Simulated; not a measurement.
W: the effect of functional

W:

```
W
1.0
     0.00000    2.05671    2.05671
     2.05671    0.00000    2.05671
     2.05671    2.05671    0.00000
W
1
Cartesian
  0.0000 0.0000 0.0000
```

This isn't the form of W at room conditions, which is bcc.

The cell isn't the ideal one: volume scaled by 1.04.

Alike in all runs:

- Program: an electronic-structure code
- Task: single point
- Potentials or basis: all-electron LAPW, scalar-relativistic
- Cutoff: 244 eV (chosen from the basis error)
- Basis error allowed: 0.001 eV/atom
- k mesh: 11 × 11 × 11
- Occupations: fermi-dirac, width 0.05 eV
- Spin: no spin polarisation

| functional | pressure (GPa) |
| --- | --- |
| LDA | ? |
| PBEsol | -21.8 |
| r2SCAN | -18.6 |

**Question.** What does the run with functional LDA give?

**Answer.** Pressure -26.4 GPa.

Wall time of the runs: PBEsol single point, 6.2 s; LDA single point, 6.7 s; r2SCAN single point, 8.4 s. They ran on one thread of Arm Neoverse V2. This isn't a like-for-like benchmark. The hosts were shared, and the program was a development build.
